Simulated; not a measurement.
A 12-atom cell of VInO4 (P2/c) from a materials database, relaxed with r2SCAN: the symmetry is P2/c (No. 13, monoclinic); a = 4.737 Å, b = 5.631 Å, c = 4.942 Å, β = 92.1° in the conventional setting, 10.98 Å³ an atom. V has 6 O at 1.73–2.10 Å; In has 6 O at 2.08–2.30 Å; O has 2 V at 1.85–2.10 Å and 1 In at 2.08 Å; O has 1 V at 1.73 Å and 2 In at 2.15–2.30 Å. The primitive cell holds 12 atoms in 131.74 Å³. Calculated for a static, non-magnetic cell.

Computed values: PBE gives a gap of 1.68 eV and PBE0 (25 % exact exchange) 3.78 eV; one over PBE's mean ε∞ is 0.148. HSE06 (4×4×4) gives a least gap of 3.04 eV, direct.

Q: What is the density?

A: The cell holds 2 V, 2 In, 8 O: M = 2×50.941 + 2×114.818 + 8×15.999 = 459.51 u in V = 131.74 Å³. ρ = 1.66054 × M/V = 1.66054 × 459.51/131.74 = 5.792 g/cm³, for the static r2SCAN lattice.

Q: Taking the gap as linear in the share of unscreened exchange, estimate the gap of the hybrid whose share is 1/ε∞.

A: The slope is (3.78 − 1.68)/0.25 = 8.40 eV per unit share, so E_g ≈ 1.68 + 8.40 × 0.148 = 2.92 eV. The run with that share gives 2.88 eV (4×4×4 mesh), -0.04 eV from the straight line.

Q: At what wavelength does absorption set in by HSE06, excitons left aside?

A: λ = 1239.84 eV nm/E: 408 nm for the least gap.

No spin-orbit coupling is included; it can move band edges with weight on the heavy atoms by tenths of an eV.

The meshes of the hybrids are coarse, so their gaps aren't converged to the digits shown.

Timing: 8 timed runs behind this (inputs of 12 atoms) needed 4.5 s to 2.2 min of wall time each (median 55 s), on 4 threads of Intel Xeon 6975P-C (Granite Rapids). Of these: PBE band structure, 6.8 s; PBE relaxation, 42 s; r2SCAN relaxation, 62 s; PBE0 single point, 1.9 min; HSE06 single point, 1.9 min. The times give a sense of scale, and aren't a controlled comparison. The hosts were shared with other jobs. The program was a development build.
